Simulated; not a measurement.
## Electric field gradients in Te$_{2}$W

The calculation used DFT PBEsol, scalar-relativistic, plane waves, PAW. Cutoff 420 eV, 10×6×4 k-points (Γ-centred), Fermi-Dirac smearing of 0.15 eV. No spin polarisation.

Relaxed structure:
```
CELL_PARAMETERS angstrom
3.45162 0.00000 0.00000
0.00000 6.26613 0.00000
0.00000 0.00000 14.15182
ATOMIC_POSITIONS crystal
Te 0.50000 0.70003 0.90497
Te 0.00000 0.29997 0.40497
Te 0.00000 0.65082 0.65473
Te 0.50000 0.34918 0.15473
Te 0.50000 0.15653 0.60967
Te 0.00000 0.84347 0.10967
Te 0.00000 0.19337 0.86007
Te 0.50000 0.80663 0.36007
W 0.00000 0.44970 0.01463
W 0.50000 0.55030 0.51463
W 0.50000 0.09379 0.00014
W 0.00000 0.90621 0.50014
```

In a metal these results depend on the k mesh and the smearing. The crystal is built of layers and no dispersion correction was added, so the binding between them is poorly described, and with it their spacing and whatever depends on it. A semilocal functional can close a gap that the real compound has. Spin–orbit coupling is left out, which matters for gradients at heavy nuclei.

Question: Give V_zz (10²¹ V/m²) and the asymmetry η at each distinct site.

Answer:
```tsv
atom	V_zz	η
Te (atom 1)	20.87	0.96
Te (atom 3)	-11.67	0.92
Te (atom 5)	21.04	0.97
Te (atom 7)	11.40	0.97
W (atom 9)	-15.69	0.79
W (atom 11)	-15.80	0.80
```

Cost: 1 run of about 1.6 core-minutes, on Intel Xeon 6975P-C (Granite Rapids) (shared hosts).